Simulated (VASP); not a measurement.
# BeSe: G0W0 on PBE, by volume over the given one and cell

BeSe, F-43m (no. 216), 2 atoms in the cell. PBE, GW; PAW potentials Se_GW, Be_GW (PBE set).

| Volume over the given one | Cell | Quasiparticle gap on the mesh (eV) | Gap of the starting point on the mesh (eV) | Quasiparticle gap at the zone centre (eV) | Starting gap at the zone centre (eV) | Correction of the gap between the band edges on the mesh (eV) | Time (s) |
|---|---|---|---|---|---|---|---|
| 0.94 | scale = 0.94 | 3.51 | 2.35 | 6.39 | 4.96 | 1.15 | 25 |
| 0.97 | scale = 0.97 | ? | ? | ? | ? | ? | 22 |
| 1 | as given | 3.68 | 2.51 | 6.12 | 4.67 | 1.17 | 22 |
| 1.03 | scale = 1.03 | 3.75 | 2.58 | 5.89 | 4.44 | 1.17 | 23 |

What would be expected in the open row?

Answer: Quasiparticle gap on the mesh (eV): 3.60, Gap of the starting point on the mesh (eV): 2.43, Quasiparticle gap at the zone centre (eV): 6.37, Starting gap at the zone centre (eV): 4.90, Correction of the gap between the band edges on the mesh (eV): 1.16.

Limits: the gaps are those between levels on the mesh, so a band edge that lies off it isn't seen.

## Input of the first row

INCAR.step1:
```
SYSTEM = BeSe
PREC = Accurate
ENCUT = 300
ISMEAR = 0
SIGMA = 0.05
LASPH = .TRUE.
LREAL = .FALSE.
GGA = PE
ALGO = Normal
EDIFF = 1E-8
NELM = 150
LWAVE = .TRUE.
LCHARG = .FALSE.
KPAR = 4
```

INCAR.step2, as INCAR.step1 but for:
```
- ALGO = Normal
- NELM = 150
+ ALGO = Exact
+ NELM = 1
+ ISTART = 1
+ NBANDS = 200
+ LOPTICS = .TRUE.
```

INCAR.step3:
```
SYSTEM = BeSe
PREC = Accurate
ENCUT = 300
ISMEAR = 0
SIGMA = 0.05
LASPH = .TRUE.
LREAL = .FALSE.
GGA = PE
ALGO = EVGW0
NBANDS = 200
NBANDSGW = 8
ENCUTGW = 200
NOMEGA = 48
PRECFOCK = Fast
ISTART = 1
LWAVE = .FALSE.
LCHARG = .FALSE.
NELMGW = 1
KPAR = 4
```

KPOINTS:
```
k-points
0
Gamma
  4 4 4
```

POSCAR:
```
BeSe
1.0
    0.0000000000      2.4832507856      2.4832507856
    2.4832507856      0.0000000000      2.4832507856
    2.4832507856      2.4832507856      0.0000000000
Se Be
1 1
Direct
    0.7500000000      0.7500000000      0.7500000000
    0.0000000000      0.0000000000      0.0000000000
```

Commands (each step's output is kept before the next begins):
```
cat potpaw_PBE.64/Se_GW/POTCAR potpaw_PBE.64/Be_GW/POTCAR > POTCAR
cp INCAR.step1 INCAR
mpirun -np 4 vasp_std > vasp.out
cp INCAR.step2 INCAR
mpirun -np 4 vasp_std > vasp.out
cp INCAR.step3 INCAR
mpirun -np 4 vasp_std > vasp.out
```

VASP 6.6.1 took 25 s on 4 cores (Intel Xeon Platinum 8375C @ 2.90GHz (Ice Lake)), a shared host.
